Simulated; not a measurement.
Crystal: TaP.

```
Ta P
1.0
    -1.66250    1.66250    5.70070
     1.66250   -1.66250    5.70070
     1.66250    1.66250   -5.70070
Ta P
2 2
Cartesian
  0.0000 0.0000 8.5463
  1.6625 0.0000 5.6960
  0.0000 0.0000 1.8974
  0.0000 1.6625 4.7477
```

The cell is a database's computed one.

| Property | Result |
| --- | --- |
| Program | unnamed code |
| Task | relaxation of cell and atoms |
| Functional | RPBE |
| Dispersion | D4 |
| Potentials or basis | built-in PAW |
| Cutoff | 420 eV (not typed: the program's choice for these potentials) |
| k mesh | 11 × 11 × 11 |
| Occupations | fermi-dirac, width 0.05 eV |
| Spin | no spin polarisation |

At the start: volume 15.76 Å³/atom.

Task: How do energy, volume and symmetry change on relaxing?

Result: It ends after 5 steps and the volume is 15.49 Å³/atom (-1.7 %); space group I4_1md (No. 109, to 0.05 Å).

Step by step:
| step | energy change (eV) | largest force (eV/Å) | volume (Å³) |
| --- | --- | --- | --- |
| 1 | 0.0000 | 0.0115 | 63.02 |
| 2 | -0.0032 | 0.0332 | 61.13 |
| 3 | -0.0137 | 0.0071 | 61.98 |
| 4 | -0.0137 | 0.0081 | 61.95 |
| 5 | -0.0134 | 0.0082 | 61.95 |

Final structure:
```
Ta P
1.0
    -1.65823    1.65823    5.63199
     1.65823   -1.65823    5.63199
     1.65823    1.65823   -5.63199
Ta P
2 2
Direct
  0.74932 0.74932 0.00000
  0.49932 0.99932 0.50000
  0.16669 0.16669 0.00000
  0.91669 0.41669 0.50000
```

Caveat: the plane-wave basis is chosen anew once the cell has moved, so the energies of steps on either side of that aren't comparable; the PAW data sets come from PBE, with cores solved anew for the run's functional, which leaves a small shift of forces and pressure.

Timing: the RPBE+D4 cell relaxation behind this (4 atoms in its input) took 24 s (wall time) on 2 threads of Intel Xeon Platinum 8375C (Ice Lake), with a peak memory of 0.56 GiB. Command: `dft run input.yaml --threads 2 --pin off --max-ram 5632MiB --backend cpu --events-out ev --progress --plain --runs-dir out`. The host was shared, and the program was a development build.
